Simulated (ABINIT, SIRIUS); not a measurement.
This is a calculation of MnSe for SIRIUS 7.12.0. The cell is a database's computed one, not the measured one.

File sirius.json:

```json
{
  "control": {
    "processing_unit": "cpu",
    "verbosity": 2,
    "num_bands_to_print": 24,
    "print_forces": true,
    "print_stress": true
  },
  "parameters": {
    "electronic_structure_method": "pseudopotential",
    "xc_functionals": ["XC_GGA_X_PBE_SOL", "XC_GGA_C_PBE_SOL"],
    "gk_cutoff": 9.8,
    "pw_cutoff": 19.6,
    "ngridk": [8, 8, 8],
    "shiftk": [0, 0, 0],
    "smearing": "fermi_dirac",
    "smearing_width": 0.0018374661,
    "num_bands": 24,
    "num_mag_dims": 1,
    "num_dft_iter": 100,
    "energy_tol": 1e-08,
    "density_tol": 1e-06
  },
  "iterative_solver": {
    "type": "davidson",
    "min_tolerance": 1e-10
  },
  "mixer": {
    "type": "anderson",
    "beta": 0.5,
    "max_history": 8
  },
  "settings": {
    "tol_ne": 1e-10,
    "pseudo_grid_cutoff": 6.5,
    "smooth_initial_mag": true
  },
  "unit_cell": {
    "lattice_vectors": [
      [0.0, 5.167062361839, 5.167062361839],
      [5.167062361839, 0.0, 5.167062361839],
      [5.167062361839, 5.167062361839, 0.0]
    ],
    "atom_coordinate_units": "lattice",
    "atom_types": ["Se", "Mn"],
    "atom_files": {
      "Se": "Se.json",
      "Mn": "Mn.json"
    },
    "atoms": {
      "Se": [
        [0.5, 0.5, 0.5, 0.0, 0.0, 0.0]
      ],
      "Mn": [
        [0.0, 0.0, 0.0, 0.0, 0.0, 4.0]
      ]
    }
  }
}
```

Potentials or basis: PseudoDojo 0.4.1 PBEsol standard (scalar relativistic).

Command:

```console
$ upf_to_json Se.upf
$ upf_to_json Mn.upf
$ OMP_NUM_THREADS=1 sirius.scf --input=sirius.json --output=out.json --task=0
```

Question: Translate it to ABINIT 10.8.3 (patched build). Potentials or basis there: PseudoDojo NC SR PBEsol v0.4.1 standard, cutoff 1306 eV.

Answer: As run (cutoffs and basis follow the program's own potentials, and thresholds, step limits or extra output files can differ):

Contents of run.abi:

```
# Pseudopotentials
pp_dirpath "./"
pseudos "Se.upf, Mn.upf"

# Structure
acell 3*1.0
rprim
     0.0000000000     5.1670623618     5.1670623618
     5.1670623618     0.0000000000     5.1670623618
     5.1670623618     5.1670623618     0.0000000000
ntypat 2
znucl 34 25
natom 2
typat 1 2
xcart
     5.1670623618     5.1670623618     5.1670623618
     0.0000000000     0.0000000000     0.0000000000

# Plane-wave basis
ecut 48.0

# k points
kptopt 1
ngkpt 8 8 8
nshiftk 1
shiftk 0.0 0.0 0.0

# Exchange and correlation
ixc -116133

# Bands and occupations
nband 21
occopt 3
tsmear 0.00183747

# Spin
nsppol 2
spinat
     0.0000000000     0.0000000000     0.0000000000
     0.0000000000     0.0000000000     4.0000000000

# SCF cycle
nstep 100
tolvrs 1.0e-10

# Output
iomode 3
prtwf 0
prtden 0
prteig 0
prtebands 0
enunit 2
```

Potentials or basis: PseudoDojo NC SR PBEsol v0.4.1 standard.

Command:

```console
$ mpirun --bind-to none -np 4 abinit run.abi > log 2>&1
```

Both were run:

|  | SIRIUS | ABINIT |
| --- | --- | --- |
| Pressure | -5.9 GPa | -5.9 GPa |
| Net moment | 4.72 μB per cell | 4.72 μB per cell |

The magnetic state is the one that the start led to; the real crystal's order can differ.

Pressure is positive in compression.

Wall time with 2 atoms in the input: PBEsol single point in ABINIT, 69 s on 4 MPI ranks of Arm Neoverse V2. Time covers all that its run computed. The hosts were shared with other jobs.
